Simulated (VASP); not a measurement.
Runs of VASP 6.6.1 on BeTe. The structure is cubic, space group F-43m (No. 216). Conventional cell: a = 5.540 Å, b = 5.540 Å, c = 5.540 Å, α = 90.00°, β = 90.00°, γ = 90.00°. Around Be (site symmetry -43m) lie 4 Te at 2.40 Å. Around Te (site symmetry -43m) lie 4 Be at 2.40 Å. 

```tsv
task	spin	cell	gap on the mesh (eV)	pressure (GPa)	moment (μB)
single point	off	as given	1.87	4.4	-
electric field gradients	off	volume scaled by 1.05, PAW files	(a)	1.2	-
single point	non-collinear, zero start, SOC	as given	-	4.5	0.00
electric field gradients	off	atom 1 (Be) moved by [0.11547, 0.11547, 0.11547] A, crystal datasets	1.22	(b)	-
electric field gradients	non-collinear, zero start, SOC	as given	-	4.5	0.00
single point	off	z stretched by +3 % at fixed volume	1.68	4.4	-
```

Alike in all rows: level PBE; potentials or basis VASP PAW PBE potentials, release 64 (Be, Te); k mesh 11 × 11 × 11; cutoff (eV) 520; smearing fermi-dirac 0.05 eV.

Task: Estimate the missing entries.

Result: (a) 1.99; (b) 5.3.

Caveats: spin-orbit coupling is left out, which moves the levels of the heavy elements (some runs); an odd mesh through Γ misses points on the zone boundary, where band edges often lie (some runs); forces of over 1 eV/Å show positions far from the minimum, so gaps and moduli don't describe the material at rest (some runs).

A k mesh can miss the band edges, and rows without SOC leave out spin-orbit coupling on Te.

Cost: 6 timed runs behind this (inputs of 2 atoms) took 21 s to 4.9 min of wall time each (median 52 s), on one MPI rank of AMD EPYC 7R43 (Zen 3) or Intel Xeon 6975P-C (Granite Rapids). For example: PBE single point (2 runs), 21 to 43 s each; PBE single point with spin-orbit coupling, 4.7 min. Launch command of the longest: `mpirun -np 1 vasp_ncl > vasp.out`. The times give a sense of scale, and aren't a controlled comparison. The hosts were shared with other jobs.
